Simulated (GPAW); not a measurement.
The system is Sn2Pt.

```xyz
3
Lattice="0.0000 3.2125 3.2125 3.2125 0.0000 3.2125 3.2125 3.2125 0.0000" Properties=species:S:1:pos:R:3 pbc="T T T"
Pt    0.0000    0.0000    0.0000
Sn    4.8187    4.8187    4.8187
Sn    1.6062    1.6062    1.6062
```

Base run:

```yaml
Program: GPAW 26.7.0
Functional: PBE
Potentials_or_basis: GPAW PAW data sets (gpaw-data 1.2.1)
Cutoff: 600 eV
Basis: pw
k_mesh: 7 × 7 × 7
Occupations: fermi-dirac, width 0.05 eV
Spin: no spin polarisation
```

Its results: band gap on the k mesh none (metal or under the smearing width); pressure 6.1 GPa.

The run is repeated on the same cell with these changes: functional from PBE to r2SCAN. What comes out?

Band gap on the k mesh none (metal or under the smearing width); pressure 3.4 GPa.

Caveats: the PAW data sets were made with another functional, which shifts forces and pressure a little (some runs).

Wall times with 3 atoms in the input: PBE single point, 20 s; r2SCAN single point, 65 s. They ran on one thread of AMD EPYC 9R45 (Zen 5). This isn't a like-for-like benchmark. The hosts were shared with other jobs, which can slow a run.
